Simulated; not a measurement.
## Defect calculation, host PtSe$_{2}$

These are results of DFT PBE, scalar-relativistic, plane waves, PAW, not measurements. Settings: 420 eV cutoff, 2×2×2 k-mesh, shifted by half a step, Gaussian smearing of 0.01 eV, collinear spin.

Host crystal, relaxed:

```cif
data_structure
_symmetry_space_group_name_H-M 'P 1'
_symmetry_Int_Tables_number 1
_cell_length_a 3.7516
_cell_length_b 3.7516
_cell_length_c 6.5013
_cell_angle_alpha 90.000
_cell_angle_beta 90.000
_cell_angle_gamma 120.000
_cell_volume 79.24
loop_
_atom_site_label
_atom_site_type_symbol
_atom_site_fract_x
_atom_site_fract_y
_atom_site_fract_z
_atom_site_occupancy
Pt1 Pt 0.00000 0.00000 0.00000 1
Se1 Se 0.66667 0.33333 0.79903 1
Se2 Se 0.33333 0.66667 0.20097 1
```

Supercell of 48 atoms, rows in host cell vectors: -3 -2 1; 1 -2 -1; 3 2 1. Atoms relax at the host's cell, keeping the symmetry that the supercell leaves at the site. The cell is small, so energies carry finite-size errors of tenths of an eV. The host's Kohn–Sham gap is 0.82 eV. Atoms are taken from and returned to the elements' standard states. Charged cells are corrected for image charges with the computed static dielectric tensor (mean 13.5) and aligned with the host's potential at far atoms (alignment terms reach 0.15 eV). No band-filling term is added, and the Fermi level counts from the host's valence band top.

Spin-orbit coupling is left out, which matters for the bands and energies of heavy elements. Starting moments were lost in some runs.

The defect is an interstitial at (0.000, 0.000, 0.500) of the host cell.

```json
{"charge": "+1", "E_f at the valence band top (eV)": "0.71", "over the neutral state (eV)": "-0.56", "moment (μB)": "0.00", "largest move (Å)": "0.16", "atoms near the site": "2 Se at 2.78 Å, 4 Se at 2.83 Å, 2 Pt at 3.16 Å"}
{"charge": "0", "E_f at the valence band top (eV)": "1.27", "over the neutral state (eV)": "0.00", "moment (μB)": "0.00", "largest move (Å)": "0.16", "atoms near the site": "2 Se at 2.77 Å, 4 Se at 2.83 Å, 2 Pt at 3.18 Å"}
```

Among the charges computed the stable one is +1 at the valence band top, changing to 0 at 0.56 eV. In charge 0 the cell has partly filled bands: a level of the defect may be part filled, the carrier may sit in the host's bands, or levels may cross between the k points, so transitions that involve it are doubtful. Other sites of the defect weren't tried.

(1) Which element is it? Judge by the nearest distance in charge 0 and covalent radii.
A. Sr
B. O
C. K
D. Cu
E. B

## Answers

(1) D. The nearest neighbour is Se at 2.77 Å, and the summed covalent radii with Se are 2.04 Å for B, 2.52 Å for Cu, 3.23 Å for K, 1.86 Å for O, 3.15 Å for Sr, so Cu fits best. Bonds can miss such sums by a tenth of an ångström or more.

Timing: 6 of the runs behind this took 4.2 s to 5.5 min of wall time each (median 52 s), on 1 to 4 threads of AMD EPYC 9R45 (Zen 5) or Arm Neoverse V2 (where recorded). Of these: PBE single point (48 atoms), 94 s on 4 threads; PBE relaxation (2 runs, 49 atoms), 3.3 to 5.5 min each on 4 threads. Launch command of the longest: `dft run input.yaml --threads 4 --pin off --max-ram 10240MiB --backend cpu --events-out ev --progress --plain --runs-dir out`. The times give a sense of scale, and aren't a controlled comparison. Some machines were shared, so the times are rough. The program was a development build.
